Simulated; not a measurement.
The system is Bi2O3.

```
Bi O
1.0
     3.85352    0.00000    0.00000
    -1.92676    3.33725    0.00000
     0.00000    0.00000    5.92726
Bi O
2 3
Cartesian
  0.0000 2.2248 1.4434
  1.9268 1.1124 4.4839
  0.0000 0.0000 0.0000
  0.0000 2.2248 3.7432
  1.9268 1.1124 2.1841
```

Measurements of this composition are mostly on another form, of space group No. 14.

```yaml
Program: an electronic-structure code
Task: single point
Functional: PBE
Potentials_or_basis: all-electron LAPW, scalar-relativistic
Cutoff: 327 eV (chosen from the basis error)
Basis_error_allowed: 0.001 eV/atom
k_mesh: 8 × 8 × 5
Occupations: fermi-dirac, width 0.05 eV
Spin: no spin polarisation
```

On this cell: pressure 4.7 GPa; largest force 0.180 eV/Å; band gap on the k mesh 1.31 eV, indirect (least direct gap 1.74 eV).

The same run follows on a disturbed copy (atoms moved at random, drawn with an rms of 0.05 Å):

```
Bi O
1.0
     3.85352    0.00000    0.00000
    -1.92676    3.33725    0.00000
     0.00000    0.00000    5.92726
Bi O
2 3
Direct
  0.33399 0.66540 0.24856
  0.66904 0.32950 0.76043
  0.00334 0.01002 0.99167
  0.32752 0.65847 0.63777
  0.65584 0.32165 0.36780
```

Problem. What does the disturbed cell give?

Solution. The energy moves by +4.8 meV/atom; pressure 4.9 GPa; largest force 0.393 eV/Å; band gap on the k mesh 1.29 eV, indirect (least direct gap 1.73 eV).

Forces in eV/Å, atoms in the order of the input:
```
Bi  -0.044 -0.162 -0.208
Bi  -0.063 -0.088  0.287
O   -0.060 -0.196  0.267
O    0.048  0.172 -0.350
O    0.119  0.274  0.004
```

Stress tensor (GPa, compression positive):
```
 4.87 -0.10 -0.05
-0.10  5.31  0.09
-0.05  0.09  4.67
```

Caveats: spin-orbit coupling is left out, which as a rule narrows the gap of such compounds by several tenths of an eV; an odd mesh through Γ misses points on the zone boundary, where band edges often lie.

Timing: of two timed runs behind this (PBE single point; inputs of 5 atoms), the shorter needed 23 s of wall time and the longer 3.1 min, on 4 threads of Arm Neoverse V1. Launch command: `dft run input.yaml --threads 4 --pin off --max-ram 12288MiB --backend cpu --events-out ev --progress --plain --runs-dir out`. The hosts were shared with other jobs. The program was a development build.
